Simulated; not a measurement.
(111) slab cut from the bulk of Al$_{2}$Pt, 15 Å of vacuum:

```
CELL_PARAMETERS angstrom
4.20475 0.00000 0.00000
-2.10237 3.64142 0.00000
0.00000 0.00000 23.58290
ATOMIC_POSITIONS crystal
Al 0.66667 0.33333 0.31803
Al 0.00000 0.00000 0.39082
Pt 0.66667 0.33333 0.42721
Al 0.33333 0.66667 0.46361
Al 0.66667 0.33333 0.53639
Pt 0.33333 0.66667 0.57279
Al 0.00000 0.00000 0.60918
Al 0.33333 0.66667 0.68197
```

Level of theory: DFT PBE, scalar-relativistic, plane waves, PAW. Plane waves to 420 eV, a k mesh through Γ of 9×9×1 on the computed 8-atom cell and Gaussian smearing (0.10 eV); no spin polarisation. A dipole correction removes the field between periodic images along c.

This base run converges in 8 iterations with a largest force of 0.343 eV/Å and a work function of 4.40 eV on the top face.

Settings are then changed, some of them on purpose to poor values; changes count from the base run. The slab isn't stoichiometric, so no surface energy is given.

(1) What does each change do? occupations gaussian 1.5 eV; k mesh 9×9×3; no dipole correction, vacuum of 8 Å; isolated along c.

Settings at which electrons spill into the vacuum are left out.

Spin-orbit coupling is left out, which matters for the bands of heavy elements.

Answers

(1) 
| change | outcome | SCF iterations | ΔE at zero smearing (meV/atom) | Δφ top (eV) | largest force (eV/Å) |
| --- | --- | --- | --- | --- | --- |
| occupations gaussian 1.5 eV | converged | 7 | -33.3 | +0.18 | 0.235 |
| k mesh 9×9×3 | converged | 8 | 0.0 | 0.00 | 0.343 |
| no dipole correction, vacuum of 8 Å | converged | 7 | -0.5 |  | 0.340 |
| isolated along c | converged | 7 | 0.0 | 0.00 | 0.343 |

Wall time of the runs: PBE cell relaxation (3 atoms), 6.5 s; PBE single point (5 runs, 8 atoms), 3.4 to 16 s each. They ran on 2 threads of Intel Xeon Platinum 8259CL (Skylake/Cascade Lake). Launch command: `dft run input.yaml --threads 2 --pin off --max-ram 5632MiB --backend cpu --events-out ev --progress --plain --runs-dir out`. The times give a sense of scale, and aren't a controlled comparison. The hosts were shared, so the times are rough. The program was a development build.
